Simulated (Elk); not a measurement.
# Compton profiles of CsH (Fm-3m)

```yaml
crystal:
  lattice:
    - [0.00000, 3.18800, 3.18800]
    - [3.18800, 0.00000, 3.18800]
    - [3.18800, 3.18800, 0.00000]
  atoms:
    - { symbol: Cs, position: [0.00000, 0.00000, 0.00000] }
    - { symbol: H, position: [0.50000, 0.50000, 0.50000] }
```

Conventional cell: a = 6.376 Å, b = 6.376 Å, c = 6.376 Å, α = 90.00°, β = 90.00°, γ = 90.00°. Cs (atom 1) is surrounded by 6 H at 3.19 Å. H (atom 2) is surrounded by 6 Cs at 3.19 Å.

Computed, not measured; unless marked otherwise by PBEsol, all-electron APW+lo in Elk 11.2.3 with local patches, scalar-relativistic. k mesh 8×8×8, Fermi-Dirac smearing of 0.027 eV, RKmax 7.5. Cell and positions are as listed in the database, not relaxed.

The momentum density of the 20 electrons in bands (cores left out) is summed up to 8 bohr⁻¹ and integrated over planes: J(p) = ∬ ρ(p) d²p⊥, in electrons a cell per bohr⁻¹, impulse approximation, no correlation correction.

Q: What are the directional profiles (Cartesian directions)?

A: 

```csv
p (bohr⁻¹),J[100],J[110],J[111]
0.00,7.824,7.739,7.781
0.25,7.076,7.223,7.213
0.50,5.780,5.775,5.777
0.75,4.314,4.118,4.090
1.00,2.717,2.786,2.804
1.25,2.037,2.070,2.069
1.50,1.703,1.708,1.703
1.75,1.525,1.511,1.513
2.00,1.386,1.384,1.384
2.25,1.265,1.261,1.260
2.50,1.122,1.123,1.124
2.75,0.977,0.979,0.979
3.00,0.831,0.833,0.832
3.25,0.695,0.692,0.692
3.50,0.565,0.565,0.565
3.75,0.453,0.453,0.453
4.00,0.357,0.357,0.357
```

Q: How many electrons have |p| along the first direction under 4 bohr⁻¹, and how large is the anisotropy?

A: Twice the area under J[100] is 18.27 (the cutoff trims the planes, and the coarse grid in p adds an error of a per cent or so) of 20; the rest lies at higher momentum, in the tails that orthogonality to the cores and any tightly bound shells give, or beyond the cutoff. Against J[100], the largest difference is J[111] − J[100] near p = 0.75, -0.225, or -2.9 % of J(0).

Known limits: this read-out of Elk was held against a second program or published values on a few crystals only; momentum cutoff trims the tails of tight shells.

Run time: the Elk run behind this (2 atoms in its input) took 2.5 min on one thread of Intel Xeon Platinum 8488C (Sapphire Rapids). The command was `OMP_NUM_THREADS=1 elk`. The host was shared with other jobs.
